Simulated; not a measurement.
CsCdBr₃ (started from an entry of an open crystallographic database) at its r2SCAN geometry, run at 3 levels of theory. Non-magnetic throughout; all numbers are computed.

The LDA input:
```yaml
crystal:
  lattice:
    - [7.7660584127, 0.0, 0.0]
    - [-3.8830292064, 6.7256038727, 0.0]
    - [0.0, 0.0, 6.7644497781]
  atoms:
    - { symbol: Cs, position: [0.6666666667, 0.3333333333, 0.25] }
    - { symbol: Cs, position: [0.3333333333, 0.6666666667, 0.75] }
    - { symbol: Cd, position: [0.0, 0.0, 0.0] }
    - { symbol: Cd, position: [0.0, 0.0, 0.5] }
    - { symbol: Br, position: [0.1648214442, 0.8351785558, 0.25] }
    - { symbol: Br, position: [0.3296428884, 0.1648214442, 0.75] }
    - { symbol: Br, position: [0.1648214442, 0.3296428884, 0.25] }
    - { symbol: Br, position: [0.8351785558, 0.1648214442, 0.75] }
    - { symbol: Br, position: [0.6703571116, 0.8351785558, 0.25] }
    - { symbol: Br, position: [0.8351785558, 0.6703571116, 0.75] }
kpoints:
  mp_grid: { grid: [6, 6, 6] }
  band_path:
    path:
      - [0.0, 0.0, 0.0]
      - [0.5, 0.0, 0.0]
      - [0.3333333333, 0.3333333333, 0.0]
      - [0.0, 0.0, 0.5]
      - [0.5, 0.0, 0.5]
      - [0.3333333333, 0.3333333333, 0.5]
    npoints: 1
hamiltonian:
  xc: lda
scf:
  occupations: { method: fixed }
  n_extra_bands: 6
output:
  forces: true
  stress: true
  eigenvalues: true
```

Main results, then, where recorded, the levels near the gap in eV from the Fermi energy (columns number the bands from 0), one row a point of the path (Γ, M, K, A, L, H):
```
Crystal: 10 atoms, lattice volume = 353.317 Å³
Symmetry: 24 space group operations
Space group: P63/mmc (ITA 194)
```
```
Basis set: ecut = 420 eV, 6845 PW (Γ)
k-points: 28 of 216
SCF 1 converged in 7 iterations: F = -43420.967556 eV  dr2 = 2.02e-8
Free energy (F): -43420.967556 eV
Fermi energy:    2.979997 eV
--- Forces (eV/Å), atoms counted from 1 ---
  atom   1  Cs      0.00000      0.00000      0.00000
  atom   2  Cs      0.00000      0.00000      0.00000
  atom   3  Cd      0.00000      0.00000      0.00000
  atom   4  Cd      0.00000      0.00000      0.00000
  atom   5  Br    -0.21790      0.12580      0.00000
  atom   6  Br    -0.21790    -0.12580      0.00000
  atom   7  Br      0.00000    -0.25161      0.00000
  atom   8  Br      0.21790    -0.12580      0.00000
  atom   9  Br      0.21790      0.12580      0.00000
  atom  10  Br      0.00000      0.25161      0.00000
--- Stress (GPa, compression-positive) ---
       -2.352857       0.000000       0.000000
        0.000000      -2.352857       0.000000
        0.000000       0.000000      -2.195600
  P = ⅓ Tr σ = -2.3004 GPa (-23.004 kbar)
```
```tsv
band_46	band_47	band_48	band_49	band_50	band_51	band_52
-0.410	-0.149	0.000	0.000	2.659	3.348	5.035
-0.519	-0.513	-0.429	-0.014	3.521	3.876	5.213
-0.479	-0.479	-0.471	-0.471	3.524	4.062	5.761
-0.248	-0.248	-0.248	-0.248	3.279	3.279	5.304
-0.496	-0.496	-0.284	-0.284	3.885	3.885	5.833
-0.495	-0.495	-0.421	-0.421	3.973	3.973	6.189
```

LDA gives a direct gap of 2.66 eV at Γ.

Problem. Another run on the same cell gave
```
Basis set: ecut = 420 eV, 6845 PW (Γ)
k-points: 28 of 216
SCF 1 converged in 9 iterations: F = -44578.382903 eV  dr2 = 8.51e-9
Free energy (F): -44578.382903 eV
Fermi energy:    3.398337 eV
--- Forces (eV/Å), atoms counted from 1 ---
  atom   1  Cs      0.00000      0.00000      0.00000
  atom   2  Cs      0.00000      0.00000      0.00000
  atom   3  Cd      0.00000      0.00000      0.00000
  atom   4  Cd      0.00000      0.00000      0.00000
  atom   5  Br      0.10020    -0.05785      0.00000
  atom   6  Br      0.10020      0.05785      0.00000
  atom   7  Br      0.00000      0.11570      0.00000
  atom   8  Br    -0.10020      0.05785      0.00000
  atom   9  Br    -0.10020    -0.05785      0.00000
  atom  10  Br      0.00000    -0.11570      0.00000
--- Stress (GPa, compression-positive) ---
        0.898700       0.000000       0.000000
        0.000000       0.898700       0.000000
        0.000000       0.000000       1.103818
  P = ⅓ Tr σ = 0.9671 GPa (9.671 kbar)
```
```tsv
band_92	band_93	band_94	band_95	band_96	band_97	band_98	band_99	band_100	band_101	band_102	band_103	band_104	band_105
-0.353	-0.353	-0.231	-0.231	-0.221	-0.221	0.000	0.000	2.842	2.842	3.448	3.448	5.156	5.156
-0.611	-0.611	-0.508	-0.508	-0.474	-0.474	-0.111	-0.111	3.617	3.617	3.979	3.979	5.405	5.405
-0.646	-0.646	-0.541	-0.541	-0.451	-0.451	-0.445	-0.445	3.621	3.621	4.153	4.153	5.936	5.936
-0.406	-0.406	-0.406	-0.406	-0.230	-0.230	-0.230	-0.230	3.388	3.388	3.388	3.388	5.408	5.408
-0.591	-0.591	-0.591	-0.591	-0.368	-0.368	-0.368	-0.368	3.963	3.963	3.963	3.963	5.974	5.974
-0.597	-0.597	-0.569	-0.569	-0.565	-0.565	-0.445	-0.445	4.034	4.034	4.056	4.056	6.258	6.258
```
Which level of theory and mesh gave it?

Solution. It is PBE+SOC, on 6×6×6; the blocks that differ from the first input, but for the band path:
```yaml
hamiltonian:
  xc: pbe
scf:
  occupations: { method: fixed }
  n_extra_bands: 12
magnetization:
  noncollinear: true
  spin_orbit: true
```
With PBE+SOC the gap is 2.84 eV and direct, at Γ. With the atoms held, the mean pressure is +0.97 GPa (compression positive).

Hartree-Fock. Against the first input these blocks differ (the band path and keys that only write files left aside):
```yaml
kpoints:
  mp_grid: { grid: [3, 3, 3] }
hamiltonian:
  xc: hf
```

```
Basis set: ecut = 420 eV, 6845 PW (Γ)
k-points: 6 of 27
SCF 1 stopped early in 4 iterations: F = -43979.952655 eV  dr2 = 3.04e-4
SCF 2 stopped early in 7 iterations: F = -44084.995159 eV  dr2 = 3.60e-5
hybrid outer 1: dexx = +2.045e0 eV, tail = 2.22e-2 eV
SCF 3 converged in 7 iterations: F = -44085.086834 eV  dr2 = 7.85e-10
hybrid outer 2: dexx = +9.764e-4 eV, tail = 2.51e-4 eV, Δε = 6.51e-2 eV, ΔF = 3.57e-2 eV/Å
SCF 4 stopped early in 3 iterations: F = -44085.087520 eV  dr2 = 3.79e-7
hybrid outer 3: dexx = +1.818e-5 eV, tail = 2.31e-6 eV, Δε = 1.10e-2 eV, ΔF = 1.39e-3 eV/Å
SCF 5 converged in 4 iterations: F = -44085.087525 eV  dr2 = 2.95e-10
hybrid outer 4: dexx = +1.510e-7 eV, tail = 2.51e-8 eV, Δε = 1.50e-3 eV, ΔF = 1.26e-3 eV/Å
Free energy (F): -44085.087525 eV
Fermi energy:    -0.325277 eV
--- Forces (eV/Å), atoms counted from 1 ---
  atom   1  Cs      0.00000      0.00000      0.00000
  atom   2  Cs      0.00000      0.00000      0.00000
  atom   3  Cd      0.00000      0.00000      0.00000
  atom   4  Cd      0.00000      0.00000      0.00000
  atom   5  Br      0.18948    -0.10940      0.00000
  atom   6  Br      0.18948      0.10940      0.00000
  atom   7  Br      0.00000      0.21879      0.00000
  atom   8  Br    -0.18948      0.10940      0.00000
  atom   9  Br    -0.18948    -0.10940      0.00000
  atom  10  Br      0.00000    -0.21879      0.00000
--- Stress (GPa, compression-positive) ---
        2.902732       0.000000       0.000000
        0.000000       2.902732       0.000000
        0.000000       0.000000       3.288325
  P = ⅓ Tr σ = 3.0313 GPa (30.313 kbar)
```
```tsv
band_46	band_47	band_48	band_49	band_50	band_51	band_52
-0.497	-0.322	0.000	0.000	10.947	11.847	13.212
-0.661	-0.649	-0.546	-0.035	12.107	12.430	13.353
-0.596	-0.596	-0.560	-0.560	12.082	12.746	13.952
-0.292	-0.292	-0.292	-0.292	11.737	11.737	13.161
-0.704	-0.704	-0.358	-0.358	12.534	12.534	13.877
-0.694	-0.694	-0.507	-0.507	12.663	12.663	14.288
```

The Hartree-Fock gap is direct at Γ: 10.95 eV. With the atoms held, the mean pressure is +3.0 GPa (compression positive). The stress of a hybrid is loosely converged here.

Small level splittings and stresses of the hybrids carry the error of their coarser meshes.

Totals of different functionals, or with and without spin-orbit coupling, can't be compared.

Only the levels marked +SOC include spin-orbit coupling.

The meshes of the hybrids are coarse, so their gaps aren't converged to the digits shown.

Time and hardware: 6 timed runs behind this (inputs of 10 atoms) took 6.9 s to 2.3 min of wall time each (median 37 s), on 4 threads of Intel Xeon 6975P-C (Granite Rapids). For example: LDA single point, 6.9 s; PBE band structure, 12 s; PBE relaxation, 26 s; r2SCAN relaxation, 49 s. Launch command: `dft run input.yaml --threads 4 --pin off --max-ram 7372MiB --backend cpu --events-out ev --progress --plain --runs-dir out`. The times give a sense of scale, and aren't a controlled comparison. The hosts were shared with other jobs. The program was a development build.
